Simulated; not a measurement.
## Varying the input for NaMgF$_{3}$

The reference input for the program (plane-wave DFT with PAW):

```yaml
crystal:
  lattice:
    - [3.950839, 0.0, 0.0]
    - [0.0, 3.950839, 0.0]
    - [0.0, 0.0, 3.950839]
  atoms:
    - { symbol: Na, position: [0.0, 0.0, 0.0] }
    - { symbol: Mg, position: [0.5, 0.5, 0.5] }
    - { symbol: F, position: [0.5, 0.5, 0.0] }
    - { symbol: F, position: [0.5, 0.0, 0.5] }
    - { symbol: F, position: [0.0, 0.5, 0.5] }
basis:
  ecutwfc: 420
kpoints:
  mp_grid: { grid: [4, 4, 4] }
hamiltonian:
  xc: pbe
scf:
  occupations: { method: gaussian, width: 0.1 }
output:
  forces: true
  stress: true
  eigenvalues: true
```

Command:

```bash
dft run input.yaml --threads 1 --pin off --max-ram 1331MiB --backend cpu --events-out ev --progress --plain --runs-dir out
```

The run converges in 6 SCF iterations on 10 irreducible k-points: pressure 0.22 GPa, gap on the sampled k-points 5.94 eV.

These settings were drawn at random to show what each does; none of the numbers is a converged property of the crystal. Each trial's input is given as a difference from the reference's; energies are extrapolated to zero smearing where there is one, and pressure is positive in compression.

Problem. Trial 1:

```diff
 crystal:
+  symmetry: { detect: false }
 basis:
-  ecutwfc: 420
+  ecutwfc: 250
+  ecutrho_ratio: 5
+  precision: f64
 output:
-  stress: true
+  stress: false
```

What happens?

Solution. The run converges in 7 SCF iterations on 36 irreducible k-points: energy 1.82 eV per atom above the reference, gap on the sampled k-points 6.02 eV. It warns that the cutoff lies under the recommended one, 420 eV for these potentials.

Problem. Trial 2:

```diff
 crystal:
   lattice:
-    - [3.950839, 0.0, 0.0]
-    - [0.0, 3.950839, 0.0]
-    - [0.0, 0.0, 3.950839]
+    - [4.0659761935, 0.0, 0.0]
+    - [0.0, 4.0659761935, 0.0]
+    - [0.0, 0.0, 4.0659761935]
 basis:
-  ecutwfc: 420
+  ecutwfc: 270
+  precision: f64
 hamiltonian:
-  xc: pbe
+  xc: pbe+u
 scf:
+  eigensolver: { real_solve: false }
+  max_iter: 60
```

How does this run end?

Solution. The program refuses the input:

```text
Error: YAML parse error: error: line 18 column 7: hamiltonian.xc: unknown variant `pbe+u`, expected one of `lda`, `lda-pw`, `pw92`, `pbe`, `pbesol`, `rpbe`, `revpbe`, `blyp`, `pbe0`, `revpbe0`, `b3lyp`, `b3lyp5`, `hse06`, `wpbeh`, `hiss`, `lc_wpbe`, `cam_b3lyp`, `hf`, `r2scan` …
```

Next try, with these keys changed back:

```diff
 hamiltonian:
-  xc: pbe+u
+  xc: pbe
```

The run converges in 7 SCF iterations on 10 irreducible k-points: energy 1.05 eV per atom above the reference, pressure -6.62 GPa, gap on the sampled k-points 5.53 eV. It warns that the cutoff lies under the recommended one, 420 eV for these potentials.

Problem. Trial 3:

```diff
-basis:
-  ecutwfc: 420
+basis: {}
 kpoints:
+  band_path: { path: [VBM, CBM], npoints: 5 }
 hamiltonian:
-  xc: pbe
+  xc: revpbe
 scf:
-  occupations: { method: gaussian, width: 0.1 }
+  occupations: { method: cold, width: "0.02 Ry" }
```

What does the program give?

Solution. The run converges in 6 SCF iterations on 10 irreducible k-points: pressure 3.14 GPa, gap on the sampled k-points 6.22 eV.

Problem. Trial 4:

```diff
 basis:
-  ecutwfc: 420
+  ecutwfc: "36 Ry"
 scf:
+  eigensolver: { kind: davidson, full_accuracy: true }
+  max_iter: 97
```

How does this run end?

Solution. The run converges in 6 SCF iterations on 10 irreducible k-points: energy 2.60 meV per atom below the reference, pressure 0.24 GPa, gap on the sampled k-points 5.94 eV.

Problem. Trial 5 (one atom moved):

```diff
 crystal:
   atoms:
-    - { symbol: Mg, position: [0.5, 0.5, 0.5] }
+    - { symbol: Mg, position: [0.550622159, 0.5, 0.5] }
 scf:
-  occupations: { method: gaussian, width: 0.1 }
+  occupations: { method: methfessel_paxton, width: "0.01 Ry" }
```

What does the program give?

Solution. The run converges in 6 SCF iterations on 18 irreducible k-points: energy 46.7 meV per atom above the reference, pressure 2.02 GPa, largest force 2.605 eV/Å, gap on the sampled k-points 5.87 eV.

Problem. Trial 6:

```diff
 hamiltonian:
-  xc: pbe
+  xc: rpbe
```

How does this run end?

Solution. The run converges in 6 SCF iterations on 10 irreducible k-points: pressure 3.73 GPa, gap on the sampled k-points 6.22 eV.

Problem. Trial 7:

```diff
 hamiltonian:
-  xc: pbe
+  xc: 3
 scf:
+  max_iter: 91
```

How does this run end?

Solution. The program refuses the input:

```text
Error: YAML parse error: error: line 17 column 7: hamiltonian.xc: expected a functional name (`lda`, `pbe`, `pbesol`, `rpbe`, `revpbe`, `blyp`, `pbe0`, `revpbe0`, `b3lyp`, `b3lyp5`, `hse06`, `wpbeh`, `hiss`, `lc_wpbe`, `cam_b3lyp`, `hf`, `r2scan` …), a composition map {exchange, correlation, exx} …
```

Problem. Trial 8:

```diff
 basis:
+  precision: f64
 hamiltonian:
-  xc: pbe
+  xc: pbesol
 scf:
+  mixing: { beta: 0.19, ndim: 2 }
+  initial_density: { chi_scale: 0, normalization: atom }
+  max_iter: 56
```

How does this run end?

Solution. The run converges in 13 SCF iterations on 10 irreducible k-points: pressure -2.30 GPa, gap on the sampled k-points 5.84 eV.

Wall time of the runs with 5 atoms in the input, where recorded: RPBE single point, 2.8 s; PBEsol single point, 3.7 s; PBE single point (5 runs), 3.5 to 6 s each; revPBE single point, 9.7 s. They ran on one thread (processor not recorded). This isn't a like-for-like benchmark. The program was a development build.
